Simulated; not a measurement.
# TePb (Fm-3m): notebook, part 2 of 2

The steps go on from the part before.

## 3. Single point, rPW86-PBE+rVV10, 31.71 Å³/atom (volume scaled by 0.94)

Input file input.yaml:

```yaml
crystal:
  lattice:
    - [0.0, 3.1650427173, 3.1650427173]
    - [3.1650427173, 0.0, 3.1650427173]
    - [3.1650427173, 3.1650427173, 0.0]
  atoms:
    - { symbol: Pb, position: [0.0, 0.0, 0.0] }
    - { symbol: Te, position: [0.5, 0.5, 0.5] }
hamiltonian:
  xc: { exchange: rpw86, correlation: pbe }
  pseudopotentials: { kind: paw }
  dispersion: rvv10
kpoints:
  mp_grid: { grid: [7, 7, 7] }
scf:
  occupations: { method: fermi_dirac, width: 0.05 }
output:
  forces: true
  stress: true
  eigenvalues: true
```

Potentials or basis: built-in PAW.

On the command line:

```console
dft run input.yaml --threads 2 --pin off --max-ram 5120MiB --backend cpu --events-out ev --progress --plain --runs-dir out
```

The log of the run:

```text
Warning: RAYON_NUM_THREADS=2 ignored (pool sized by the plan → 2); use --threads N
Engine: dft, aarch64-unknown-linux-gnu
Pseudopotentials: kind: paw
Pseudopotential: Pb, paw, valence charge 14, recommended cutoff 420 eV (normal), Pb.paw
Pseudopotential: Te, paw, valence charge 16, recommended cutoff 420 eV (normal), Te.paw
Functional definition: unnamed
  exchange = rpw86_x
  correlation = pbe_c + rvv10(6.3, 0.0093)
Crystal: 2 atoms, lattice volume = 63.412 Å³
Basis set: ecut = 420 eV, 1243 PW (Γ), exchange–correlation on 72×72×72 points (8 copies of the dense FFT grid, shifted against one another)
[... 39 lines left out ...]
  E_vxc        = -236.649163  (∫ρ·V_xc dr)
  E_paw        = -15197.987995  (= ΣΔE_a)
  E_vpaw       = -707.533861  (= ΣTr[D̂ρ^β])
  E_aug_tail   = -0.000051  (compensation charges beyond the density's cutoff)
  E_ewald      = -2912.372010
  E_core_change = -0.093220  (= ΣΔE_core)
  E_smearing   = -0.000008  (= −TS)
  E_closure    = 0.000000  (closes the sum)
  Σ components = -19009.483899   (vs F -19009.483899, Δ=0.00e0)
--- Forces (eV/Å), atoms counted from 1 ---
  atom   1  Pb    -0.00000000     0.00000000    -0.00000000
  atom   2  Te     0.00000000    -0.00000000     0.00000000
  max |Σ_I F_I| component: 3.81e-29 eV/Å
--- Stress (GPa, compression-positive) ---
        6.562340       0.000000       0.000000
       -0.000000       6.562340      -0.000000
        0.000000      -0.000000       6.562340
  P = ⅓ Tr σ = 6.5623 GPa (65.623 kbar)
--- Band table (eV; the first three rows and the last of 20) ---
  k-point 0: bands = ["-26.5572", "-26.5572", "-26.5487", "-26.5487", "-26.5487", "-6.9432", "-6.9432", "-6.9249", "-6.9249", "-6.9249", "-2.7701", "4.3308", "8.2140", "8.2140", "8.2140", "13.8691", "13.8691", "13.8691", "15.5233"]
  k-point 1: bands = ["-26.5571", "-26.5571", "-26.5486", "-26.5486", "-26.5486", "-6.9468", "-6.9468", "-6.9244", "-6.9213", "-6.9213", "-2.5805", "3.6520", "8.2725", "8.2725", "8.6151", "12.8895", "13.0840", "13.0840", "15.3089"]
  k-point 2: bands = ["-26.5570", "-26.5570", "-26.5485", "-26.5483", "-26.5483", "-6.9560", "-6.9560", "-6.9236", "-6.9120", "-6.9120", "-2.0408", "2.2982", "8.4531", "8.4531", "9.2232", "11.5404", "11.8542", "11.8542", "15.9045"]
  k-point 19: bands = ["-26.5573", "-26.5567", "-26.5484", "-26.5481", "-26.5475", "-7.0054", "-6.9478", "-6.9198", "-6.9103", "-6.8930", "-0.7243", "1.4954", "5.4500", "6.1393", "9.0007", "11.6668", "14.5189", "15.3743", "15.9739"]
```

It took 1.5 s on 2 threads of Arm Neoverse V2, shared host; peak memory 0.37 GiB.

What came out:

| Item | Value |
| --- | --- |
| Free energy | -19009.4839 eV |
| Pressure | 6.6 GPa |

Caveat: this odd mesh misses L, where the gap lies, so gap, dielectric constants and Born charges aren't listed; the PAW data sets come from PBE, with cores solved anew for the run's functional, which leaves a small shift of forces and pressure.

## 4. Single point, rPW86-PBE+rVV10, 32.38 Å³/atom (volume scaled by 0.96)

Edit input.yaml of step 3 so:

```diff
@@ -2,5 +2,5 @@
   lattice:
-    - [0.0, 3.1650427173, 3.1650427173]
-    - [3.1650427173, 0.0, 3.1650427173]
-    - [3.1650427173, 3.1650427173, 0.0]
+    - [0.0, 3.1873324849, 3.1873324849]
+    - [3.1873324849, 0.0, 3.1873324849]
+    - [3.1873324849, 3.1873324849, 0.0]
   atoms:
```

On the command line:

```console
dft run input.yaml --threads 2 --pin off --max-ram 5120MiB --backend cpu --events-out ev --progress --plain --runs-dir out
```

Wall time 1.5 s (2 threads of Arm Neoverse V2, shared host); peak memory 0.38 GiB.

It converged, with:

```yaml
Free_energy: -19009.5333 eV
Pressure: 5.2 GPa
```

Caveat: this odd mesh misses L, where the gap lies, so gap, dielectric constants and Born charges aren't listed; the PAW data sets come from PBE, with cores solved anew for the run's functional, which leaves a small shift of forces and pressure.

## 5. Single point, rPW86-PBE+rVV10, 33.05 Å³/atom (volume scaled by 0.98)

Edit input.yaml of step 4 so:

```diff
@@ -2,5 +2,5 @@
   lattice:
-    - [0.0, 3.1873324849, 3.1873324849]
-    - [3.1873324849, 0.0, 3.1873324849]
-    - [3.1873324849, 3.1873324849, 0.0]
+    - [0.0, 3.2093147829, 3.2093147829]
+    - [3.2093147829, 0.0, 3.2093147829]
+    - [3.2093147829, 3.2093147829, 0.0]
   atoms:
```

On the command line:

```console
dft run input.yaml --threads 2 --pin off --max-ram 5120MiB --backend cpu --events-out ev --progress --plain --runs-dir out
```

It took 1.4 s on 2 threads of Arm Neoverse V2, shared host; peak memory 0.37 GiB.

Results (log left out):

| Item | Value |
| --- | --- |
| Free energy | -19009.5718 eV |
| Pressure | 4.0 GPa |

Caveat: this odd mesh misses L, where the gap lies, so gap, dielectric constants and Born charges aren't listed; the PAW data sets come from PBE, with cores solved anew for the run's functional, which leaves a small shift of forces and pressure.

## 6. Single point, rPW86-PBE+rVV10, 33.73 Å³/atom

Edit input.yaml of step 5 so:

```diff
@@ -2,5 +2,5 @@
   lattice:
-    - [0.0, 3.2093147829, 3.2093147829]
-    - [3.2093147829, 0.0, 3.2093147829]
-    - [3.2093147829, 3.2093147829, 0.0]
+    - [0.0, 3.231, 3.231]
+    - [3.231, 0.0, 3.231]
+    - [3.231, 3.231, 0.0]
   atoms:
```

Potentials or basis: built-in PAW.

On the command line:

```console
dft run input.yaml --threads 2 --pin off --max-ram 5120MiB --backend cpu --events-out ev --progress --plain --runs-dir out
```

It took 1.5 s on 2 threads of Arm Neoverse V2, shared host; peak memory 0.38 GiB.

The run converged. Its results:

- Free energy: -19009.6005 eV
- Pressure: 2.9 GPa

Caveat: this odd mesh misses L, where the gap lies, so gap, dielectric constants and Born charges aren't listed; the PAW data sets come from PBE, with cores solved anew for the run's functional, which leaves a small shift of forces and pressure.

## 7. Single point, rPW86-PBE+rVV10, 34.40 Å³/atom (volume scaled by 1.02)

Edit input.yaml of step 6 so:

```diff
@@ -2,5 +2,5 @@
   lattice:
-    - [0.0, 3.231, 3.231]
-    - [3.231, 0.0, 3.231]
-    - [3.231, 3.231, 0.0]
+    - [0.0, 3.2523979746, 3.2523979746]
+    - [3.2523979746, 0.0, 3.2523979746]
+    - [3.2523979746, 3.2523979746, 0.0]
   atoms:
```

On the command line:

```console
dft run input.yaml --threads 2 --pin off --max-ram 5120MiB --backend cpu --events-out ev --progress --plain --runs-dir out
```

Run time: 1.4 s. Hardware: 2 threads of Arm Neoverse V2, shared host; peak memory 0.38 GiB.

It converged, with:

| Quantity | Value |
| --- | --- |
| Free energy | -19009.6203 eV |
| Pressure | 1.9 GPa |

Caveat: this odd mesh misses L, where the gap lies, so gap, dielectric constants and Born charges aren't listed; the PAW data sets come from PBE, with cores solved anew for the run's functional, which leaves a small shift of forces and pressure.

## 8. Single point, rPW86-PBE+rVV10, 35.08 Å³/atom (volume scaled by 1.04)

Edit input.yaml of step 7 so:

```diff
@@ -2,5 +2,5 @@
   lattice:
-    - [0.0, 3.2523979746, 3.2523979746]
-    - [3.2523979746, 0.0, 3.2523979746]
-    - [3.2523979746, 3.2523979746, 0.0]
+    - [0.0, 3.2735180337, 3.2735180337]
+    - [3.2735180337, 0.0, 3.2735180337]
+    - [3.2735180337, 3.2735180337, 0.0]
   atoms:
```

On the command line:

```console
dft run input.yaml --threads 2 --pin off --max-ram 5120MiB --backend cpu --events-out ev --progress --plain --runs-dir out
```

It took 1.4 s on 2 threads of Arm Neoverse V2, shared host; peak memory 0.38 GiB.

It converged, with:

- Free energy: -19009.6320 eV
- Pressure: 1.0 GPa

Caveat: this odd mesh misses L, where the gap lies, so gap, dielectric constants and Born charges aren't listed; the PAW data sets come from PBE, with cores solved anew for the run's functional, which leaves a small shift of forces and pressure.

## 9. Single point, rPW86-PBE+rVV10, 35.75 Å³/atom (volume scaled by 1.06)

Edit input.yaml of step 8 so:

```diff
@@ -2,5 +2,5 @@
   lattice:
-    - [0.0, 3.2735180337, 3.2735180337]
-    - [3.2735180337, 0.0, 3.2735180337]
-    - [3.2735180337, 3.2735180337, 0.0]
+    - [0.0, 3.2943690292, 3.2943690292]
+    - [3.2943690292, 0.0, 3.2943690292]
+    - [3.2943690292, 3.2943690292, 0.0]
   atoms:
```

Potentials or basis: built-in PAW.

On the command line:

```console
dft run input.yaml --threads 2 --pin off --max-ram 5120MiB --backend cpu --events-out ev --progress --plain --runs-dir out
```

It took 1.5 s on 2 threads of Arm Neoverse V2, shared host; peak memory 0.38 GiB.

The run converged. Its results:

```
Free energy : -19009.6366 eV
Pressure    : 0.1 GPa
```

Caveat: this odd mesh misses L, where the gap lies, so gap, dielectric constants and Born charges aren't listed; the PAW data sets come from PBE, with cores solved anew for the run's functional, which leaves a small shift of forces and pressure.

## 10. Equation of state, rPW86-PBE+rVV10

No new run: the results of the series are fitted here.

What came out:

| Quantity | Value |
| --- | --- |
| Equilibrium volume | 35.88 Å³/atom (rough: see the caveat) |
| Bulk modulus | 40 GPa (rough) |

Energy against volume, from the lowest point:
| volume (Å³/atom) | energy (meV/atom) |
| --- | --- |
| 31.706 | 76.35 |
| 32.380 | 51.64 |
| 33.055 | 32.40 |
| 33.730 | 18.07 |
| 34.404 | 8.18 |
| 35.079 | 2.28 |
| 35.753 | 0.00 |

Caveat: the potentials were made for another functional, which shifts forces and pressure; this odd mesh misses L, where the gap lies, so gap, dielectric constants and Born charges aren't listed; the minimum lies near or beyond the end of the volumes run.

## 11. Against experiment

Step 2. Measured gap of TePb: 0.19 eV (direct; 4.2 K; a printed reference work, monograph). This calculation gives 1.02 eV (+0.83 eV). Spin-orbit coupling on Pb, Te is left out. The value is that of r2SCAN on a finite k mesh, which can miss the band edges, without temperature or zero-point motion.
